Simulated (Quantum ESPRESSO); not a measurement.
# AlCu (Pm-3m) in Quantum ESPRESSO: further runs, part 2 of 2

Quantum ESPRESSO 7.5. The steps go on from the part before.

### 3 Phonons, PBEsol

pw.in

```
&CONTROL
  calculation = 'scf'
  prefix = 'pwscf'
  outdir = './tmp'
  pseudo_dir = './pseudo'
  tprnfor = .true.
  tstress = .true.
  disk_io = 'low'
/
&SYSTEM
  ibrav = 0
  nat = 2
  ntyp = 2
  ecutwfc = 56
  ecutrho = 448
  nbnd = 18
  occupations = 'smearing'
  smearing = 'mv'
  degauss = 0.01469973
/
&ELECTRONS
  conv_thr = 4d-10
  electron_maxstep = 120
  mixing_beta = 0.5
/
ATOMIC_SPECIES
Cu    63.5460 cu_pbesol_v1.2.uspp.F.UPF
Al    26.9815 al_pbesol_v1.uspp.F.UPF
CELL_PARAMETERS bohr
   5.6644710661    0.0000000000    0.0000000000
   0.0000000000    5.6644710661    0.0000000000
   0.0000000000    0.0000000000    5.6644710661
ATOMIC_POSITIONS bohr
Cu     2.8322355331    2.8322355331    2.8322355331
Al     0.0000000000    0.0000000000    0.0000000000
K_POINTS automatic
9 9 9 0 0 0
```

relax.in

```
&CONTROL
  calculation = 'vc-relax'
  prefix = 'pwscf'
  outdir = './tmp'
  pseudo_dir = './pseudo'
  tprnfor = .true.
  tstress = .true.
  disk_io = 'low'
  nstep = 40
  forc_conv_thr = 0.0001
  etot_conv_thr = 1d-06
/
&SYSTEM
  ibrav = 0
  nat = 2
  ntyp = 2
  ecutwfc = 56
  ecutrho = 448
  nbnd = 18
  occupations = 'smearing'
  smearing = 'mv'
  degauss = 0.01469973
/
&ELECTRONS
  conv_thr = 4d-10
  electron_maxstep = 120
  mixing_beta = 0.5
/
&IONS
  ion_dynamics = 'bfgs'
/
&CELL
  cell_dynamics = 'bfgs'
  press = 0
  press_conv_thr = 0.2
/
ATOMIC_SPECIES
Cu    63.5460 cu_pbesol_v1.2.uspp.F.UPF
Al    26.9815 al_pbesol_v1.uspp.F.UPF
CELL_PARAMETERS bohr
   5.6644710661    0.0000000000    0.0000000000
   0.0000000000    5.6644710661    0.0000000000
   0.0000000000    0.0000000000    5.6644710661
ATOMIC_POSITIONS bohr
Cu     2.8322355331    2.8322355331    2.8322355331
Al     0.0000000000    0.0000000000    0.0000000000
K_POINTS automatic
9 9 9 0 0 0
```

scf2.in

```
&CONTROL
  calculation = 'scf'
  prefix = 'pwscf'
  outdir = './tmp'
  pseudo_dir = './pseudo'
  tprnfor = .true.
  tstress = .true.
  disk_io = 'low'
/
&SYSTEM
  ibrav = 0
  nat = 2
  ntyp = 2
  ecutwfc = 56
  ecutrho = 448
  nbnd = 18
  occupations = 'smearing'
  smearing = 'mv'
  degauss = 0.01469973
/
&ELECTRONS
  conv_thr = 1d-13
  electron_maxstep = 120
  mixing_beta = 0.5
  startingpot = 'file'
  startingwfc = 'file'
/
ATOMIC_SPECIES
Cu    63.5460 cu_pbesol_v1.2.uspp.F.UPF
Al    26.9815 al_pbesol_v1.uspp.F.UPF
CELL_PARAMETERS bohr
   5.5883064861    0.0000000000    0.0000000000
   0.0000000000    5.5883064861    0.0000000000
   0.0000000000    0.0000000000    5.5883064861
ATOMIC_POSITIONS bohr
Cu     2.7941532431    2.7941532431    2.7941532431
Al     0.0000000000    0.0000000000    0.0000000000
K_POINTS automatic
9 9 9 0 0 0
```

ph.in

```
phonons of AlCu
&INPUTPH
  prefix = 'pwscf'
  outdir = './tmp'
  tr2_ph = 1d-18
  fildyn = 'dyn'
  niter_ph = 90
  alpha_mix(1) = 0.4
/
0.0000000000 0.0000000000 0.0000000000
```

dynmat.in

```
&INPUT
  fildyn = 'dyn'
  asr = 'crystal'
  filout = 'dynmat.disp'
  fileig = 'dynmat.eig'
/
```

Potentials or basis: GBRV 1.5 PBEsol.

On the command line:

```bash
$ OMP_NUM_THREADS=1 pw.x -in pw.in > pw.out
$ OMP_NUM_THREADS=1 pw.x -in relax.in > relax.out
$ OMP_NUM_THREADS=1 pw.x -in scf2.in > scf2.out
$ OMP_NUM_THREADS=1 ph.x -in ph.in > ph.out
$ OMP_NUM_THREADS=1 dynmat.x -in dynmat.in > dynmat.out
```

pw.out:

```text
This program is part of the open-source Quantum ESPRESSO suite
     for quantum simulation of materials; please cite
[... 9 lines left out ...]
     --------------------
     sticks:   dense  smooth     PW     G-vecs:    dense   smooth      PW
     Sum        1137     577    177                29039    10395    1791

     Using Slab Decomposition

     bravais-lattice index     =            0
     lattice parameter (alat)  =       5.6645  a.u.
     unit-cell volume          =     181.7515 (a.u.)^3
     number of atoms/cell      =            2
     number of atomic types    =            2
     number of electrons       =        22.00
     number of Kohn-Sham states=           18
     kinetic-energy cutoff     =      56.0000  Ry
     charge density cutoff     =     448.0000  Ry
     scf convergence threshold =      4.0E-10
     mixing beta               =       0.5000
     number of iterations used =            8  plain     mixing
     Exchange-correlation= SLA  PW   PSX  PSC
                           (   1   4  10   8   0   0   0)

     celldm(1)=   5.664471  celldm(2)=   0.000000  celldm(3)=   0.000000
     celldm(4)=   0.000000  celldm(5)=   0.000000  celldm(6)=   0.000000

     crystal axes: (cart. coord. in units of alat)
               a(1) = (   1.000000   0.000000   0.000000 )
               a(2) = (   0.000000   1.000000   0.000000 )
               a(3) = (   0.000000   0.000000   1.000000 )

     reciprocal axes: (cart. coord. in units 2 pi/alat)
               b(1) = (  1.000000  0.000000  0.000000 )
               b(2) = (  0.000000  1.000000  0.000000 )
[... 74 lines left out ...]
        k(   34) = (   0.3333333   0.4444444   0.4444444), wk =   0.0658436
        k(   35) = (   0.4444444   0.4444444   0.4444444), wk =   0.0219479

     Dense  grid:    29039 G-vectors     FFT dimensions: (  40,  40,  40)

     Smooth grid:    10395 G-vectors     FFT dimensions: (  27,  27,  27)

     Initial potential from superposition of free atoms

     starting charge      20.9976, renormalised to      22.0000
     Starting wfcs are   17 randomized atomic wfcs +    1 random wfcs

     Self-consistent Calculation

     iteration #  1     ecut=    56.00 Ry     beta= 0.50
     Davidson diagonalization with overlap
     ethr =  1.00E-02,  avg # of iterations =  5.9

     total energy              =    -404.84542363 Ry
     estimated scf accuracy    <       9.00527688 Ry
[... 127 lines left out ...]
     iteration # 20     ecut=    56.00 Ry     beta= 0.50
     Davidson diagonalization with overlap
     ethr =  5.97E-12,  avg # of iterations =  2.0

     End of self-consistent calculation

          k = 0.0000 0.0000 0.0000 (  1309 PWs)   bands (ev):

  -101.0153 -58.5450 -58.5450 -58.5450   1.0906   7.7564   7.7564   8.7936
     8.7936   8.7936  16.4022  16.4022  16.4022  18.9934  18.9934  22.4133
    30.9613  30.9613
[... 201 lines left out ...]
  -101.0142 -58.5514 -58.5514 -58.5514   7.1067   7.2576   7.2576   9.1124
     9.1124  11.8247  13.1273  13.1273  14.1819  15.3723  15.3723  16.1882
    18.0125  36.2995

     the Fermi energy is    12.5505 ev

!    total energy              =    -410.19797407 Ry
     estimated scf accuracy    <          5.7E-12 Ry
     smearing contrib. (-TS)   =      -0.00013235 Ry
     internal energy E=F+TS    =    -410.19784173 Ry

     The total energy is F=E-TS. E is the sum of the following terms:
     one-electron contribution =    -352.07409304 Ry
     hartree contribution      =     186.00700222 Ry
     xc contribution           =     -42.66078934 Ry
     ewald contribution        =    -201.46996157 Ry

     convergence has been achieved in  20 iterations

     Forces acting on atoms (cartesian axes, Ry/au):

     atom    1 type  1   force =     0.00000000    0.00000000    0.00000000
     atom    2 type  2   force =     0.00000000    0.00000000    0.00000000

     Total force =     0.000000     Total SCF correction =     0.000000

     Computing stress (Cartesian axis) and pressure

          total   stress  (Ry/bohr**3)                   (kbar)     P=      -47.96
  -0.00032603   0.00000000   0.00000000          -47.96        0.00        0.00
   0.00000000  -0.00032603   0.00000000            0.00      -47.96        0.00
   0.00000000   0.00000000  -0.00032603            0.00        0.00      -47.96

=------------------------------------------------------------------------------=
   JOB DONE.
=------------------------------------------------------------------------------=
```

relax.out:

```text
This program is part of the open-source Quantum ESPRESSO suite
     for quantum simulation of materials; please cite
[... 9 lines left out ...]
     --------------------
     sticks:   dense  smooth     PW     G-vecs:    dense   smooth      PW
     Sum        1137     577    177                29039    10395    1791
[... 496 lines left out ...]
  -0.00000631   0.00000000   0.00000000           -0.93        0.00        0.00
   0.00000000  -0.00000631   0.00000000            0.00       -0.93        0.00
   0.00000000   0.00000000  -0.00000631            0.00        0.00       -0.93

=------------------------------------------------------------------------------=
   JOB DONE.
=------------------------------------------------------------------------------=
```

Run time: 10 min. Hardware: 1 thread of Intel Xeon at 2.50GHz (Skylake/Cascade Lake), shared host; peak memory 0.16 GiB.

Results:

| Item | Value |
| --- | --- |
| Free energy | -5581.0432 eV |
| Relaxed volume | 12.93 Å³/atom |
| Relaxed cell | a = 2.957 Å, b = 2.957 Å, c = 2.957 Å, α = 90.00°, β = 90.00°, γ = 90.00° |
| Space group after relaxing (to 0.05 Å) | Pm-3m (No. 221) |
| Pressure after relaxing | -0.1 GPa |
| Band gap on the k mesh | none (metal or under the smearing width) |
| Highest phonon frequency at Γ | 254 cm⁻¹ |

The path:
| step | energy change (eV) | largest force (eV/Å) | pressure (GPa) | volume (Å³) |
| --- | --- | --- | --- | --- |
| 1 | 0.0000 | 0.0000 | -4.80 | 26.93 |
| 2 | -0.0140 | 0.0000 | -2.03 | 26.28 |
| 3 | -0.0167 | 0.0000 | 0.20 | 25.82 |
| 4 | -0.0167 | 0.0000 | 0.00 | 25.86 |
| 5 | -0.0167 | 0.0000 | 0.00 | 25.86 |

Final structure:
```
Cu Al
1.0
     2.95720    0.00000    0.00000
     0.00000    2.95720    0.00000
     0.00000    0.00000    2.95720
Cu Al
1 1
Direct
  0.50000 0.50000 0.50000
  0.00000 0.00000 0.00000
```

Phonon frequencies in cm⁻¹ (negative: imaginary):
```
              q point              frequencies
(0.000, 0.000, 0.000)  -14 -14 -14 254 254 254
```

Optical modes at Γ, degenerate ones joined:
| cm⁻¹ | components | symmetry | active in |
| --- | --- | --- | --- |
| 254 | 3 | T1u | IR |

Caveat: the mesh is thin for the phonons of a metal.
